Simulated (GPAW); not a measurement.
A run of GPAW 26.7.0 is set up as follows.

run.py

```python
from ase import Atoms
from ase.filters import FrechetCellFilter
from ase.io import write
from ase.optimize import BFGS
from ase.units import GPa
from gpaw import GPAW, PW, setup_paths

setup_paths.insert(0, '.')

atoms = Atoms(['Pb', 'O', 'O'],
              cell=[[0.0, 2.701992, 2.701992],
                    [2.701992, 0.0, 2.701992],
                    [2.701992, 2.701992, 0.0]],
              scaled_positions=[[0.0, 0.0, 0.0],
                                [0.75, 0.75, 0.75],
                                [0.25, 0.25, 0.25]],
              pbc=True)

calc = GPAW(mode=PW(800),
            xc='PBEsol',
            kpts={'size': (9, 9, 9), 'gamma': True},
            occupations={'name': 'fermi-dirac', 'width': 0.05},
            nbands=24,
            convergence={'density': 1e-05, 'forces': 0.0001},
            maxiter=150,
            txt='gpaw.txt')
atoms.calc = calc
opt = BFGS(FrechetCellFilter(atoms, scalar_pressure=5 * GPa), trajectory='relax.traj', logfile='-')
done = opt.run(fmax=0.02, steps=60)
calc.write('gs.gpw')
write('result.traj', atoms)
print('Converged:', done)
print('Cell:', atoms.cell.cellpar().round(4))
print('Volume:', round(atoms.get_volume(), 4))
print(atoms.get_scaled_positions().round(5))
```

Potentials or basis: PAW data sets generated in the run's folder for this functional, pw.

Run with:

```sh
$ gpaw-setup -f PBEsol O Pb
$ OMP_NUM_THREADS=1 python run.py
```

Task: What does it give for the band gap on the k mesh?

Result: None (metal or under the smearing width).

Task: Estimate the relaxed volume.

Result: 12.13 Å³/atom.

Task: Predict the space group after relaxing (to 0.05 Å).

Result: Fm-3m (No. 225).

Task: What does it give for the relaxed cell?

Result: a = 3.720 Å, b = 3.720 Å, c = 3.720 Å, α = 60.00°, β = 60.00°, γ = 60.00°.

The path:
```tsv
step	energy change (eV)	largest force (eV/Å)	pressure (GPa)	volume (Å³)
1	0.0000	0.0000	-7.11	39.45
2	-0.0212	0.0000	-5.31	38.90
3	-0.0169	0.0000	6.32	36.11
4	-0.0270	0.0000	4.91	36.40
```

Caveat: the real-space grid changes only in steps as the cell moves. The run has no spin-orbit coupling, so splittings on Pb are missing.

Run time: the PBEsol cell relaxation behind this (3 atoms in its input) took 90 s on one thread of Arm Neoverse V2. The host was shared with other jobs, which can slow a run.
